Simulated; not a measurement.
YSi2:

```
CELL_PARAMETERS angstrom
3.85000 0.00000 0.00000
-1.92500 3.33420 0.00000
0.00000 0.00000 4.14000
ATOMIC_POSITIONS crystal
Y 0.00000 0.00000 0.00000
Si 0.66667 0.33333 0.50000
Si 0.33333 0.66667 0.50000
```

- Program: an electronic-structure code
- Task: relaxation of cell and atoms
- Functional: PBE
- Potentials or basis: built-in PAW
- Cutoff: 420 eV (not typed: the program's choice for these potentials)
- k mesh: 8 × 8 × 7
- Occupations: fermi-dirac, width 0.05 eV
- Spin: no spin polarisation

At the start: volume 17.71 Å³/atom.

Task: Where does the relaxation end?

Result: It ends after 8 steps and the volume is 19.17 Å³/atom (+8.2 %); space group P6/mmm (No. 191, to 0.05 Å).

The path:
```
step  energy change (eV)  largest force (eV/Å)  volume (Å³)
   1              0.0000                0.0000        53.14
   2             -0.2360                0.0000        56.28
   3             -0.2760                0.0000        56.56
   4             -0.2829                0.0000        57.52
   5             -0.2832                0.0000        57.48
   6             -0.2848                0.0000        57.48
   7             -0.2848                0.0000        57.51
   8             -0.2848                0.0000        57.51
```

Final structure:
```yaml
crystal:
  lattice:
    - [4.10302, 0.00000, 0.00000]
    - [-2.05151, 3.55332, 0.00000]
    - [0.00000, 0.00000, 3.94471]
  atoms:
    - { symbol: Y, position: [0.00000, 0.00000, 0.00000] }
    - { symbol: Si, position: [0.66667, 0.33333, 0.50000] }
    - { symbol: Si, position: [0.33333, 0.66667, 0.50000] }
```

Caveat: the plane-wave basis is chosen anew once the cell has moved, so the energies of steps on either side of that aren't comparable.

Timing: the PBE cell relaxation behind this (3 atoms in its input) took 10 s on 2 threads of Arm Neoverse V1, with a peak memory of 0.35 GiB. Command: `dft run input.yaml --threads 2 --pin off --max-ram 5632MiB --backend cpu --events-out ev --progress --plain --runs-dir out`. The host was shared, so the time is rough. The program was a development build.
